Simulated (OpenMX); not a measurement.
# Ge (Cmcm) in OpenMX: a series of runs

The runs below take Ge through single point, with PBE, PBE+D3.

Everything below comes from runs of OpenMX 3.8.5. Logs are shortened: lines on timing, memory, paths and dates and some standing lists are left out, and cuts for length are marked.

## Step 1: The structure

The structure is orthorhombic, space group Cmcm (No. 63). Conventional cell: a = 2.976 Å, b = 5.189 Å, c = 4.728 Å, α = 90.00°, β = 90.00°, γ = 90.00°. Ge (site symmetry m2m) is surrounded by 12 Ge at 2.92 to 2.99 Å.

This isn't the form of Ge at room conditions, which is diamond.

## Step 2: Single point, PBE

The input, run.py:

```python
from ase.io import read
from ase.calculators.openmx import OpenMX

atoms = read('Ge.xyz')

def calculator():
    omx = OpenMX(
        label='Ge',
        command='openmx',
        nohup=True,
        xc='GGA-PBE',
        kpts=(7, 7, 5),
        system_currentdirectory='./',
        data_path='./DFT_DATA13',
        level_of_fileout=0,
        definition_of_atomic_species=[['Ge', 'Ge7.0-s3p2d2', 'Ge_PBE13']],
        atoms_speciesandcoordinates_unit='Ang',
        atoms_speciesandcoordinates=[['1', 'Ge', '0', '0', '0', 2.0, 2.0], ['2', 'Ge', '0', '0', '0', 2.0, 2.0]],
        scf_spinpolarization='off',
        scf_electronictemperature=580.226,
        scf_energycutoff=300.0,
        scf_maxiter=100,
        scf_eigenvaluesolver='band',
        scf_mixing_type='rmm-diisk',
        scf_init_mixing_weight=0.05,
        scf_min_mixing_weight=0.001,
        scf_max_mixing_weight=0.3,
        scf_mixing_history=25,
        scf_mixing_startpulay=8,
        scf_criterion=1e-08,
    )
    return omx

atoms.calc = calculator()
print('stress_eV_A3', atoms.get_stress().round(8).tolist())
print('forces_eV_A', atoms.get_forces().round(6).tolist())
print('energy_eV', round(atoms.get_potential_energy(), 6))
```

The input, Ge.xyz:

```xyz
2
Lattice="1.4880529250 -2.5946896100 0.0000000000 1.4880529250 2.5946896100 0.0000000000 0.0000000000 0.0000000000 4.7275957900" Properties=species:S:1:pos:R:3 pbc="T T T"
Ge     1.4880529250      0.8643085973      1.1818989475
Ge     1.4880529250     -0.8643085973      3.5456968425
```

Potentials or basis: OpenMX 2013 PBE set, Ge7.0-s3p2d2, grid cutoff 300 Ry.

Command:

```sh
python run.py > run.log
```

Log:

```text
Required cutoff energy (Ryd) for 3D-grids = 300.0000
      Used cutoff energy (Ryd) for 3D-grids = 302.2913, 302.2913, 296.9023
  Num. of grids of a-, b-, and c-axes = 27, 27, 49

  Num.Grid1.    27
  Num.Grid2.    27
  Num.Grid3.    49

  Cell_Volume =    246.360247007904 (Bohr^3)
  GridVol     =      0.006896790320 (Bohr^3)
  Cell vectors (bohr) of the grid cell (gtv)
    gtv_a =  0.104148603139, -0.181601940308,  0.000000000000
    gtv_b =  0.104148603139,  0.181601940308,  0.000000000000
    gtv_c =  0.000000000000,  0.000000000000,  0.182323686283
    |gtv_a| =  0.209347071294
    |gtv_b| =  0.209347071294
    |gtv_c| =  0.182323686283

***********************************************************

***********************************************************
                  SCF history at MD= 1
***********************************************************

   SCF=   1  NormRD=  1.000000000000  Uele= -2.898841500882
   SCF=   2  NormRD=  0.153065918883  Uele= -2.899994188254
   SCF=   3  NormRD=  0.145375072398  Uele= -2.900951094715
   SCF=   4  NormRD=  0.102558084763  Uele= -2.906239290194
   SCF=   5  NormRD=  0.072333910239  Uele= -2.909924222108
   SCF=   6  NormRD=  0.051010598939  Uele= -2.912497791772
   SCF=   7  NormRD=  0.035972007571  Uele= -2.914297819263
   SCF=   8  NormRD=  0.025367886496  Uele= -2.915557976185
   SCF=   9  NormRD=  0.000509831992  Uele= -2.918526278130
   SCF=  10  NormRD=  0.000010108688  Uele= -2.918504809533
   SCF=  11  NormRD=  0.000000874200  Uele= -2.918505790443
   SCF=  12  NormRD=  0.000000330997  Uele= -2.918505686769
   SCF=  13  NormRD=  0.000000086530  Uele= -2.918505683955

***********************************************************
        Total energy (Hartree) at MD = 1
***********************************************************

  Uele.         -2.918505683955

  Ukin.          2.825924205261
  UH0.        -155.733828888831
  UH1.           0.001134380467
  Una.          -3.596205020986
  Unl.           1.215121815177
  Uxc0.         -2.535475923101
  Uxc1.         -2.535475923101
  Ucore.       150.092475347012
  Uhub.          0.000000000000
  Ucs.           0.000000000000
  Uzs.           0.000000000000
  Uzo.           0.000000000000
  Uef.           0.000000000000
  UvdW           0.000000000000
  Utot.        -10.266330008103

  Note:
[... 19 lines left out ...]
  (see also PRB 72, 045121(2005) for the energy contributions)

  Chemical potential (Hartree)      -0.163985324789

***********************************************************
           Eigenvalues (Hartree) of SCF KS-eq.
***********************************************************

   Chemical Potential (Hatree) =  -0.16398532478866
   Number of States            =   7.99999999999993
   Eigenvalues
              Up-spin           Down-spin

   kloop=0
   k1=  -0.42857 k2=  -0.42857 k3=  -0.40000

    1   -0.43385153229829  -0.43385153229829
    2   -0.40502161696245  -0.40502161696245
    3   -0.34554817154440  -0.34554817154440
    4   -0.31579507937501  -0.31579507937501
    5   -0.14508747536455  -0.14508747536455
    6   -0.09792140612572  -0.09792140612572
    7    0.01479911118045   0.01479911118045
    8    0.06026061107861   0.06026061107861
    9    0.21909465363034   0.21909465363034
   10    0.26138187755205   0.26138187755205
   11    0.29429108796974   0.29429108796974
   12    0.32249477350195   0.32249477350195
   [... 26 higher levels ...]

   kloop=1
   k1=  -0.42857 k2=  -0.42857 k3=  -0.20000

    1   -0.45996467527735  -0.45996467527735
    2   -0.41289261655457  -0.41289261655457
    3   -0.30261053435356  -0.30261053435356
    4   -0.25340879520269  -0.25340879520269
    5   -0.17491334136133  -0.17491334136133
    6   -0.09426665823932  -0.09426665823932
    7   -0.05648849381065  -0.05648849381065
    8   -0.01083731423660  -0.01083731423660
    9    0.19940419584899   0.19940419584899
   10    0.23057225186141   0.23057225186141
   11    0.38344811161367   0.38344811161367
   12    0.43311678278682   0.43311678278682
   [... 26 higher levels ...]

   [... 120 further k-points ...]

   kloop=122
   k1=   0.00000 k2=  -0.00000 k3=   0.00000

    1   -0.65929997779563  -0.65929997779563
    2   -0.44341717442025  -0.44341717442025
    3   -0.37115585886970  -0.37115585886970
    4    0.07740820756852   0.07740820756852
    5    0.08178267073528   0.08178267073528
    6    0.15552547361856   0.15552547361856
    7    0.15993837338159   0.15993837338159
    8    0.20550501606059   0.20550501606059
    9    0.27464494079213   0.27464494079213
   10    0.38616395170799   0.38616395170799
   11    0.39389329223662   0.39389329223662
   12    0.39411943895832   0.39411943895832
   [... 26 higher levels ...]

***********************************************************
                   Mulliken populations
***********************************************************

  Total spin moment (muB)   0.000000000

                    Up spin      Down spin     Sum           Diff
      1   Ge      2.000000000  2.000000000   4.000000000   0.000000000
      2   Ge      2.000000000  2.000000000   4.000000000   0.000000000

 Sum of MulP: up   =     4.00000 down          =     4.00000
              total=     8.00000 ideal(neutral)=     8.00000

  Decomposed Mulliken populations

    1   Ge          Up spin      Down spin     Sum           Diff
            multiple
  s           0    0.877215661  0.877215661   1.754431321   0.000000000
   sum over m      0.877215661  0.877215661   1.754431321   0.000000000
  s           1    0.035720647  0.035720647   0.071441294   0.000000000
   sum over m      0.035720647  0.035720647   0.071441294   0.000000000
  s           2    0.002451413  0.002451413   0.004902826   0.000000000
   sum over m      0.002451413  0.002451413   0.004902826   0.000000000
   sum over m+mul  0.915387721  0.915387721   1.830775442   0.000000000
  px          0    0.324506336  0.324506336   0.649012672   0.000000000
  py          0    0.323618355  0.323618355   0.647236711   0.000000000
  pz          0    0.327850695  0.327850695   0.655701389   0.000000000
   sum over m      0.975975386  0.975975386   1.951950772   0.000000000
  px          1   -0.012376615 -0.012376615  -0.024753229   0.000000000
  py          1   -0.012322102 -0.012322102  -0.024644205   0.000000000
  pz          1   -0.010710935 -0.010710935  -0.021421870   0.000000000
   sum over m     -0.035409652 -0.035409652  -0.070819304   0.000000000
   sum over m+mul  0.940565734  0.940565734   1.881131468   0.000000000
  d3z^2-r^2   0    0.036275404  0.036275404   0.072550808   0.000000000
  dx^2-y^2    0    0.035169423  0.035169423   0.070338846   0.000000000
  dxy         0    0.035588428  0.035588428   0.071176856   0.000000000
  dxz         0    0.038791378  0.038791378   0.077582756   0.000000000
  dyz         0    0.038772732  0.038772732   0.077545465   0.000000000
   sum over m      0.184597365  0.184597365   0.369194731   0.000000000
  d3z^2-r^2   1   -0.008297202 -0.008297202  -0.016594405   0.000000000
  dx^2-y^2    1   -0.008230828 -0.008230828  -0.016461656   0.000000000
  dxy         1   -0.008256046 -0.008256046  -0.016512091   0.000000000
  dxz         1   -0.007906512 -0.007906512  -0.015813025   0.000000000
  dyz         1   -0.007860232 -0.007860232  -0.015720463   0.000000000
   sum over m     -0.040550820 -0.040550820  -0.081101640   0.000000000
   sum over m+mul  0.144046545  0.144046545   0.288093091   0.000000000

    2   Ge          Up spin      Down spin     Sum           Diff
            multiple
  s           0    0.877215661  0.877215661   1.754431321   0.000000000
   sum over m      0.877215661  0.877215661   1.754431321   0.000000000
  s           1    0.035720647  0.035720647   0.071441294   0.000000000
   sum over m      0.035720647  0.035720647   0.071441294   0.000000000
  s           2    0.002451413  0.002451413   0.004902826   0.000000000
   sum over m      0.002451413  0.002451413   0.004902826   0.000000000
   sum over m+mul  0.915387721  0.915387721   1.830775442   0.000000000
  px          0    0.324506336  0.324506336   0.649012672   0.000000000
  py          0    0.323618355  0.323618355   0.647236711   0.000000000
  pz          0    0.327850695  0.327850695   0.655701389   0.000000000
   sum over m      0.975975386  0.975975386   1.951950772   0.000000000
  px          1   -0.012376615 -0.012376615  -0.024753229   0.000000000
  py          1   -0.012322102 -0.012322102  -0.024644205   0.000000000
  pz          1   -0.010710935 -0.010710935  -0.021421870   0.000000000
   sum over m     -0.035409652 -0.035409652  -0.070819304   0.000000000
   sum over m+mul  0.940565734  0.940565734   1.881131468   0.000000000
  d3z^2-r^2   0    0.036275404  0.036275404   0.072550808   0.000000000
  dx^2-y^2    0    0.035169423  0.035169423   0.070338846   0.000000000
  dxy         0    0.035588428  0.035588428   0.071176856   0.000000000
  dxz         0    0.038791378  0.038791378   0.077582756   0.000000000
  dyz         0    0.038772732  0.038772732   0.077545465   0.000000000
   sum over m      0.184597365  0.184597365   0.369194731   0.000000000
  d3z^2-r^2   1   -0.008297202 -0.008297202  -0.016594405   0.000000000
  dx^2-y^2    1   -0.008230828 -0.008230828  -0.016461656   0.000000000
  dxy         1   -0.008256046 -0.008256046  -0.016512091   0.000000000
  dxz         1   -0.007906512 -0.007906512  -0.015813025   0.000000000
  dyz         1   -0.007860232 -0.007860232  -0.015720463   0.000000000
   sum over m     -0.040550820 -0.040550820  -0.081101640   0.000000000
   sum over m+mul  0.144046545  0.144046545   0.288093091   0.000000000

***********************************************************
       xyz-coordinates (Ang) and forces (Hartree/Bohr)
***********************************************************

<coordinates.forces
  2
    1    Ge     1.48805   0.86431   1.18190  -0.000000010531 -0.000143047078  0.000000349693
    2    Ge     1.48805  -0.86431   3.54570   0.000000010531  0.000143047078 -0.000000349693
coordinates.forces>

***********************************************************
       Fractional coordinates of the final structure
***********************************************************

     1     Ge     0.33344662999980   0.66655337000020   0.25000000000000
     2     Ge     0.66655337000020   0.33344662999980   0.75000000000000
```

It took 87 s on 1 thread of Intel Xeon 6975P-C (Granite Rapids), shared host; peak memory 0.44 GiB.

What came out:

```
Free energy            : -279.3679 eV
Pressure               : 5.2 GPa
Largest force          : 0.007 eV/Å
Band gap on the k mesh : none (metal or under the smearing width)
```

Forces on the atoms (eV/Å):
```
Ge   0.000 -0.007  0.000
Ge   0.000  0.007  0.000
```

Levels at points of the mesh, in eV from the Fermi level:
```
           k point  band 2  band 3  band 4  band 5  band 6  band 7
(0.00, 0.00, 0.00)   -7.60   -5.64    6.57    6.69    8.69    8.81
```

Caveat: the basis of atomic orbitals isn't converged, which shifts pressures, moduli and gaps.

(Part 1 of 2 ends here.)
